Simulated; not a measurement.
**Ideal shear of a crystal plane in TiO₂**

Method: DFT PBEsol, scalar-relativistic, plane waves, PAW. The runs took a 420 eV cutoff, a Γ-centred 7×7×3 mesh and Gaussian smearing (0.05 eV). No spin polarisation. Energies are free energies at this smearing, counted from the undisturbed cell; pressure is positive in compression.

Zero of the scan (relaxed at this level):

```yaml
crystal:
  lattice:
    - [-3.77067, 0.00000, 0.00000]
    - [0.00000, -3.77067, 0.00000]
    - [0.00000, 0.00000, 9.54634]
  atoms:
    - { symbol: Ti, position: [0.00000, 0.00000, 0.87500] }
    - { symbol: Ti, position: [0.50000, 0.50000, 0.37500] }
    - { symbol: Ti, position: [0.50000, 0.00000, 0.62500] }
    - { symbol: Ti, position: [0.00000, 0.50000, 0.12500] }
    - { symbol: O, position: [0.50000, 0.50000, 0.58262] }
    - { symbol: O, position: [0.00000, 0.00000, 0.08262] }
    - { symbol: O, position: [0.50000, 0.00000, 0.83262] }
    - { symbol: O, position: [0.00000, 0.50000, 0.33262] }
    - { symbol: O, position: [0.50000, 0.00000, 0.41738] }
    - { symbol: O, position: [0.00000, 0.50000, 0.91738] }
    - { symbol: O, position: [0.50000, 0.50000, 0.16738] }
    - { symbol: O, position: [0.00000, 0.00000, 0.66738] }
```

The cut lies on the cell's a–b face, a (0 0 1) plane (indices in the standard cell, whose axes needn't be the Cartesian ones shown) of area 14.22 Å², between layers 1.58 Å apart. Vector c is tilted by f times 1·a + 0·b (length 3.771 Å) with the atoms' Cartesian places fixed: one unrelaxed fault a cell. The traction is dγ/du, the slope of γ against the slip u in Å. Some rows repeat others by symmetry and weren't run.

```csv
f,γ (mJ/m²),traction (GPa)
0.0000,0,0.0
0.1000,82,4.8
0.2000,406,12.6
0.3000,995,17.5
0.4000,1604,13.0
0.5000,1867,0.0
0.6000,1604,-13.0
0.7000,995,-17.5
0.8000,406,-12.6
0.9000,82,-4.8
```

Task: Read off the first barrier and the stress needed to climb it, and compare with Frenkel's sinusoid.

Result: The first sampled maximum lies at f = 0.500, a slip of 1.89 Å, with γ ≈ 1867 mJ/m², which stands in for the unstable fault energy γ_us, and the steepest sampled slope before it is 17.5 GPa. A sinusoid γ = γ_us sin²(πu/λ) with its maximum there has λ = 3.77 Å and a largest slope πγ_us/λ = 15.6 GPa (1 mJ/m² per Å = 0.01 GPa).

Task: Is there a metastable fault on this line?

Result: Apart from points where γ returns to about zero, no local minimum shows among the samples, so at this sampling the line offers no fault for a dislocation to split on; a fault can still lie off the line.

The cut is rigid; relaxing the faces lowers these energies and usually the stresses.

Cost: 6 runs of about 2.2 core-minutes in all, on Intel Xeon Platinum 8259CL (Skylake/Cascade Lake) (shared hosts).